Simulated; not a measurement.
A crystal relaxed with r2SCAN has space group Pnma (No. 62) and a = 7.055 Å, b = 9.622 Å, c = 6.557 Å.

```csv
atom,site,x,y,z
Ca,4c,0.0921,0.2500,0.0328
Xx,4b,0.0000,0.0000,0.5000
S,8d,0.1905,0.5636,0.8169
S,4c,0.9650,0.2500,0.6252
```

r2SCAN gives a direct gap of 1.55 eV at Γ. The HSE06 gap is direct at Γ: 2.01 eV. PBE gives a direct gap of 1.23 eV at Γ. Meshes: r2SCAN 4×4×4, HSE06 2×2×2, PBE 4×4×4. r2SCAN's ε∞ is 8.5, 8.3 and 7.8 along x, y and z.

Problem. Which element is Xx?
A. Zr
B. Sn
C. Ti
D. Hf

Solution. A. Xx is Zr: CaZrS3 (Pnma) from a database structure. Ca has 6 S at 2.82–3.01 Å; Zr has 6 S at 2.55–2.57 Å; S has 2 Zr at 2.55–2.57 Å and 2 Ca at 2.86–3.01 Å; S has 2 Zr at 2.55 Å and 2 Ca at 2.82–2.83 Å.

No spin polarisation and no zero-point or thermal motion.

The meshes of the hybrids are coarse, so their gaps aren't converged to the digits shown.

For a response run the program warns that the ground state's bands aren't all converged, so ε∞ carries an extra error.

Time and hardware: 7 timed runs behind this (inputs of 20 atoms) needed 14 s to 3.2 min of wall time each (median 26 s), on one NVIDIA H100 GPU, with 2 threads of AMD EPYC 7R13 (Zen 3). The hosts were shared, and the program was a development build.
